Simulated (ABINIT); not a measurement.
# Zr (Im-3m) in ABINIT: notebook

Aim: see how the results for Zr move with the level of theory and the settings. Levels: LDA, PBEsol, BLYP. Tasks: equation of state.

Everything below comes from runs of ABINIT 10.8.3 (patched build). Logs are shortened: lines on timing, memory, paths and dates and some standing lists are left out, and cuts for length are marked. The log counts tension as positive stress, the text compression.

## Step 1: The crystal as given

Symmetry: Im-3m, No. 229, cubic system. Conventional cell: a = 3.620 Å, b = 3.620 Å, c = 3.620 Å, α = 90.00°, β = 90.00°, γ = 90.00°. Zr (site symmetry m-3m) is surrounded by 8 Zr at 3.14 Å.

This isn't the form of Zr at room conditions, which is hcp.

## Step 2: Equation of state, LDA

Input file run.abi:

```
ndtset 7
getwfk -1
scalecart1 3*0.9795861087
scalecart2 3*0.9864848297
scalecart3 3*0.9932883884
scalecart4 3*1.0000000000
scalecart5 3*1.0066227096
scalecart6 3*1.0131594038
scalecart7 3*1.0196128224

pp_dirpath "./"
pseudos "Zr.GGA_PBE-JTH.xml"

acell 3.1350119617 3.1350119617 3.1350119617 Angstrom
rprim
    -0.5773502692     0.5773502692     0.5773502692
     0.5773502692    -0.5773502692     0.5773502692
     0.5773502692     0.5773502692    -0.5773502692
ntypat 1
znucl 40
natom 1
typat 1
xred
     0.0000000000     0.0000000000     0.0000000000

ecut 20.0
pawecutdg 40.0

kptopt 1
ngkpt 10 10 10
nshiftk 1
shiftk 0.0 0.0 0.0

ixc 7

nband 10
occopt 3
tsmear 0.05 eV

nstep 100
tolvrs 1.0e-9

iomode 3
prtwf 1
prtden 0
prteig 0
prtebands 0
enunit 2
```

Potentials or basis: JTH PAW PBE v2.0.

Run with:

```
abinit run.abi > log 2>&1
```

run.abo:

```text
.Version 10.8.3 of ABINIT
 DATASET    1 : space group Im -3 m (#229); Bravais cI (body-center cubic)
================================================================================
 Values of the parameters that define the memory need for DATASET  1.
     intxc =       0    ionmov =       0      iscf =      17    lmnmax =      18
     lnmax =       6     mgfft =      24  mpssoang =       3    mqgrid =    3001
     natom =       1  nloc_mem =       2    nspden =       1   nspinor =       1
    nsppol =       1      nsym =      48    n1xccc =       1    ntypat =       1
    occopt =       3   xclevel =       1
       mpw =         656          nfft =       13824          nkpt =          47
 PAW method is used; the additional fine FFT grid is defined by:
   mgfftf=        36    nfftf =     46656
================================================================================
================================================================================

 DATASET    2 : space group Im -3 m (#229); Bravais cI (body-center cubic)
================================================================================
 Values of the parameters that define the memory need for DATASET  2.
     intxc =       0    ionmov =       0      iscf =      17    lmnmax =      18
     lnmax =       6     mgfft =      24  mpssoang =       3    mqgrid =    3001
     natom =       1  nloc_mem =       2    nspden =       1   nspinor =       1
    nsppol =       1      nsym =      48    n1xccc =       1    ntypat =       1
    occopt =       3   xclevel =       1
       mpw =         670          nfft =       13824          nkpt =          47
 PAW method is used; the additional fine FFT grid is defined by:
   mgfftf=        36    nfftf =     46656
================================================================================
================================================================================
[... 57 lines left out ...]
 DATASET    7 : space group Im -3 m (#229); Bravais cI (body-center cubic)
================================================================================
 Values of the parameters that define the memory need for DATASET  7.
     intxc =       0    ionmov =       0      iscf =      17    lmnmax =      18
     lnmax =       6     mgfft =      27  mpssoang =       3    mqgrid =    3001
     natom =       1  nloc_mem =       2    nspden =       1   nspinor =       1
    nsppol =       1      nsym =      48    n1xccc =       1    ntypat =       1
    occopt =       3   xclevel =       1
       mpw =         733          nfft =       19683          nkpt =          47
 PAW method is used; the additional fine FFT grid is defined by:
   mgfftf=        36    nfftf =     46656
================================================================================
================================================================================

--------------------------------------------------------------------------------
------------- Echo of variables that govern the present computation ------------
--------------------------------------------------------------------------------
 -outvars: echo values of preprocessed input variables --------
            acell      5.9243140091E+00  5.9243140091E+00  5.9243140091E+00 Bohr
              amu      9.12240000E+01
             ecut      2.00000000E+01 Hartree
           enunit           2
           getwfk          -1
              ixc           7
           jdtset        1    2    3    4    5    6    7
         kptrlatt       10    0    0      0   10    0      0    0   10
          kptrlen1     5.80337571E+01
          kptrlen2     5.84424590E+01
          kptrlen3     5.88455231E+01
          kptrlen4     5.92431401E+01
          kptrlen5     5.96354902E+01
          kptrlen6     6.00227445E+01
          kptrlen7     6.04050653E+01
            natom           1
            nband          10
           ndtset           7
            ngfft1         24      24      24
            ngfft2         24      24      24
            ngfft3         24      24      24
            ngfft4         24      24      24
            ngfft5         27      27      27
            ngfft6         27      27      27
            ngfft7         27      27      27
          ngfftdg          36      36      36
             nkpt          47
            nstep         100
             nsym          48
           ntypat           1
           occopt           3
        pawecutdg      4.00000000E+01 Hartree
           prtden           0
        prtebands           0
           prteig           0
            rprim1    -5.6556430356E-01  5.6556430356E-01  5.6556430356E-01
                       5.6556430356E-01 -5.6556430356E-01  5.6556430356E-01
                       5.6556430356E-01  5.6556430356E-01 -5.6556430356E-01
            rprim2    -5.6954728199E-01  5.6954728199E-01  5.6954728199E-01
                       5.6954728199E-01 -5.6954728199E-01  5.6954728199E-01
                       5.6954728199E-01  5.6954728199E-01 -5.6954728199E-01
            rprim3    -5.7347531844E-01  5.7347531844E-01  5.7347531844E-01
                       5.7347531844E-01 -5.7347531844E-01  5.7347531844E-01
                       5.7347531844E-01  5.7347531844E-01 -5.7347531844E-01
            rprim4    -5.7735026920E-01  5.7735026920E-01  5.7735026920E-01
                       5.7735026920E-01 -5.7735026920E-01  5.7735026920E-01
                       5.7735026920E-01  5.7735026920E-01 -5.7735026920E-01
            rprim5    -5.8117389237E-01  5.8117389237E-01  5.8117389237E-01
                       5.8117389237E-01 -5.8117389237E-01  5.8117389237E-01
                       5.8117389237E-01  5.8117389237E-01 -5.8117389237E-01
            rprim6    -5.8494785453E-01  5.8494785453E-01  5.8494785453E-01
                       5.8494785453E-01 -5.8494785453E-01  5.8494785453E-01
                       5.8494785453E-01  5.8494785453E-01 -5.8494785453E-01
            rprim7    -5.8867373749E-01  5.8867373749E-01  5.8867373749E-01
                       5.8867373749E-01 -5.8867373749E-01  5.8867373749E-01
                       5.8867373749E-01  5.8867373749E-01 -5.8867373749E-01
          spgroup         229
           tolvrs      1.00000000E-09
           tsmear      1.83746611E-03 Hartree
            typat      1
           useylm           1
            znucl       40.00000

================================================================================

 chkinp: Checking input parameters for consistency, jdtset=   1.

 chkinp: Checking input parameters for consistency, jdtset=   2.

 chkinp: Checking input parameters for consistency, jdtset=   3.

 chkinp: Checking input parameters for consistency, jdtset=   4.

 chkinp: Checking input parameters for consistency, jdtset=   5.

 chkinp: Checking input parameters for consistency, jdtset=   6.

 chkinp: Checking input parameters for consistency, jdtset=   7.

================================================================================
== DATASET  1 ==================================================================
[... 13 lines left out ...]
 Real(R)+Recip(G) space primitive vectors, cartesian coordinates (Bohr,Bohr^-1):
 R(1)= -3.3505805  3.3505805  3.3505805  G(1)=  0.0000000  0.1492279  0.1492279
 R(2)=  3.3505805 -3.3505805  3.3505805  G(2)=  0.1492279  0.0000000  0.1492279
 R(3)=  3.3505805  3.3505805 -3.3505805  G(3)=  0.1492279  0.1492279  0.0000000
 Unit cell volume ucvol=  1.5045969E+02 bohr^3
 Angles (23,13,12)=  1.09471221E+02  1.09471221E+02  1.09471221E+02 degrees

 Coarse grid specifications (used for wave-functions):

 getcut: wavevector=  0.0000  0.0000  0.0000  ngfft=  24  24  24
         ecut(hartree)=     20.000   => boxcut(ratio)=   2.05424

 Fine grid specifications (used for densities):

 getcut: wavevector=  0.0000  0.0000  0.0000  ngfft=  36  36  36
         ecut(hartree)=     40.000   => boxcut(ratio)=   2.17885

--- Pseudopotential description ------------------------------------------------
- pspini: atom type   1  psp file is ./Zr.GGA_PBE-JTH.xml
 Pseudopotential format is: paw10
 basis_size (lnmax)=  6 (lmn_size= 18), orbitals=   0   0   1   1   2   2
 Spheres core radius: rc_sph= 2.22030268
 Shapefunction is BESSEL type: shapef(r,l)=aa(1,l)*jl(q(1,l)*r)+aa(2,l)*jl(q(2,l)*r)
 Radius for shape functions =  2.22030268
 Compensation charge density is not taken into account in XC energy/potential

   1.87192961E+02                                ecore*ucvol(ha*bohr**3)
--------------------------------------------------------------------------------

================================================================================

--- !BeginCycle
iteration_state: {dtset: 1, }
solver: {iscf: 17, nstep: 100, nline: 4, wfoptalg: 10, }
tolerances: {tolvrs: 1.00E-09, }
...

     iter   Etot(hartree)      deltaE(h)  residm     nres2
 ETOT  1  -47.596612761423    -4.760E+01 4.864E-01 3.576E+00
 ETOT  2  -47.657556527657    -6.094E-02 2.268E-03 5.169E-01
 ETOT  3  -47.657422902650     1.336E-04 1.448E-03 1.063E-01
 ETOT  4  -47.657392275100     3.063E-05 2.933E-04 1.840E-04
 ETOT  5  -47.657392615169    -3.401E-07 4.761E-04 2.106E-05
 ETOT  6  -47.657392581684     3.349E-08 1.038E-04 5.079E-07
 ETOT  7  -47.657392581126     5.580E-10 1.961E-04 1.101E-07
 ETOT  8  -47.657392581096     3.011E-11 6.344E-05 3.454E-08
 ETOT  9  -47.657392581096    -6.324E-13 9.292E-05 6.274E-09
 ETOT 10  -47.657392581094     2.011E-12 3.643E-05 8.934E-10
[... 1195 lines left out ...]
--- !EnergyTermsWithPAWCore
iteration_state     : {dtset: 7, }
comment             : 'Components of total free energy, including PAW core contributions'
Total energy        : -3.59489115785847E+03
Total energy DC     : -3.59489115058315E+03
Total energy (eV)   : -9.78219718087487E+04
Total energy DC (eV): -9.78219716107771E+04
...

 Cartesian components of stress tensor (hartree/bohr^3)
  sigma(1 1)=  4.50475342E-04  sigma(3 2)=  0.00000000E+00
  sigma(2 2)=  4.50475342E-04  sigma(3 1)=  0.00000000E+00
  sigma(3 3)=  4.50475342E-04  sigma(2 1)=  0.00000000E+00

-Cartesian components of stress tensor (GPa)         [Pressure= -1.3253E+01 GPa]
- sigma(1 1)=  1.32534421E+01  sigma(3 2)=  0.00000000E+00
- sigma(2 2)=  1.32534421E+01  sigma(3 1)=  0.00000000E+00
- sigma(3 3)=  1.32534421E+01  sigma(2 1)=  0.00000000E+00

== END DATASET(S) ==============================================================
================================================================================

 -outvars: echo values of variables after computation  --------
            acell      5.9243140091E+00  5.9243140091E+00  5.9243140091E+00 Bohr
           etotal1    -4.7657392581E+01
           etotal2    -4.7656719922E+01
           etotal3    -4.7655877873E+01
           etotal4    -4.7654882422E+01
           etotal5    -4.7653752139E+01
           etotal6    -4.7652497941E+01
           etotal7    -4.7651129346E+01
            fcart1    -0.0000000000E+00 -0.0000000000E+00 -0.0000000000E+00
            fcart2    -0.0000000000E+00 -0.0000000000E+00 -0.0000000000E+00
            fcart3    -0.0000000000E+00 -0.0000000000E+00 -0.0000000000E+00
            fcart4    -0.0000000000E+00 -0.0000000000E+00 -0.0000000000E+00
            fcart5    -0.0000000000E+00 -0.0000000000E+00 -0.0000000000E+00
            fcart6    -0.0000000000E+00 -0.0000000000E+00 -0.0000000000E+00
            fcart7    -0.0000000000E+00 -0.0000000000E+00 -0.0000000000E+00
            rprim1    -5.6556430356E-01  5.6556430356E-01  5.6556430356E-01
                       5.6556430356E-01 -5.6556430356E-01  5.6556430356E-01
                       5.6556430356E-01  5.6556430356E-01 -5.6556430356E-01
            rprim2    -5.6954728199E-01  5.6954728199E-01  5.6954728199E-01
                       5.6954728199E-01 -5.6954728199E-01  5.6954728199E-01
                       5.6954728199E-01  5.6954728199E-01 -5.6954728199E-01
            rprim3    -5.7347531844E-01  5.7347531844E-01  5.7347531844E-01
                       5.7347531844E-01 -5.7347531844E-01  5.7347531844E-01
                       5.7347531844E-01  5.7347531844E-01 -5.7347531844E-01
            rprim4    -5.7735026920E-01  5.7735026920E-01  5.7735026920E-01
                       5.7735026920E-01 -5.7735026920E-01  5.7735026920E-01
                       5.7735026920E-01  5.7735026920E-01 -5.7735026920E-01
            rprim5    -5.8117389237E-01  5.8117389237E-01  5.8117389237E-01
                       5.8117389237E-01 -5.8117389237E-01  5.8117389237E-01
                       5.8117389237E-01  5.8117389237E-01 -5.8117389237E-01
            rprim6    -5.8494785453E-01  5.8494785453E-01  5.8494785453E-01
                       5.8494785453E-01 -5.8494785453E-01  5.8494785453E-01
                       5.8494785453E-01  5.8494785453E-01 -5.8494785453E-01
            rprim7    -5.8867373749E-01  5.8867373749E-01  5.8867373749E-01
                       5.8867373749E-01 -5.8867373749E-01  5.8867373749E-01
                       5.8867373749E-01  5.8867373749E-01 -5.8867373749E-01
           strten1     1.8765219010E-04  1.8765219010E-04  1.8765219010E-04
                       0.0000000000E+00  0.0000000000E+00  0.0000000000E+00
           strten2     2.4387495863E-04  2.4387495863E-04  2.4387495863E-04
                       0.0000000000E+00  0.0000000000E+00  0.0000000000E+00
           strten3     2.9389488720E-04  2.9389488720E-04  2.9389488720E-04
                       0.0000000000E+00  0.0000000000E+00  0.0000000000E+00
           strten4     3.3859047348E-04  3.3859047348E-04  3.3859047348E-04
                       0.0000000000E+00  0.0000000000E+00  0.0000000000E+00
           strten5     3.7913503862E-04  3.7913503862E-04  3.7913503862E-04
                       0.0000000000E+00  0.0000000000E+00  0.0000000000E+00
           strten6     4.1631466446E-04  4.1631466446E-04  4.1631466446E-04
                       0.0000000000E+00  0.0000000000E+00  0.0000000000E+00
           strten7     4.5047534167E-04  4.5047534167E-04  4.5047534167E-04
                       0.0000000000E+00  0.0000000000E+00  0.0000000000E+00
 Calculation completed.
```

Wall time 80 s (1 thread of Arm Neoverse N1, shared host); peak memory 0.12 GiB.

What came out:

```yaml
Equilibrium_volume: "21.01 Å³/atom (rough: see the caveat)"
Bulk_modulus: 100 GPa (rough)
```

Energy against volume, from the lowest point:
```
volume (Å³/atom)  energy (meV/atom)
          22.296               0.00
          22.770              18.30
          23.245              41.22
          23.719              68.30
          24.193              99.06
          24.668             133.19
          25.142             170.43
```

Caveat: pressures at fixed basis lie under the slope of the energies; the minimum lies near or beyond the end of the volumes run; the PAW data sets were made with another functional, which shifts forces and pressure a little.

## Step 3: Equation of state, PBEsol

run.abi, as its differences from that of step 2:

```diff
@@ -27,2 +27,3 @@
 pawecutdg 40.0
+pawxcdev 0
 
@@ -33,3 +34,3 @@
 
-ixc 7
+ixc -116133
```

Potentials or basis: JTH PAW PBE v2.0.

Run with:

```
abinit run.abi > log 2>&1
```

Run time: 1.7 min. Hardware: 1 thread of Arm Neoverse N1, shared host; peak memory 0.13 GiB.

Results (log left out):

```
Equilibrium volume : 21.68 Å³/atom (rough: see the caveat)
Bulk modulus       : 90 GPa (rough)
```

Energy against volume, from the lowest point:
```
volume (Å³/atom)  energy (meV/atom)
          22.296               0.00
          22.770               9.58
          23.245              23.95
          23.719              42.69
          24.193              65.34
          24.668              91.62
          25.142             121.30
```

Caveat: pressures at fixed basis lie under the slope of the energies; the minimum lies near or beyond the end of the volumes run; the PAW data sets were made with another functional, which shifts forces and pressure a little.

(Part 1 of 2 ends here.)
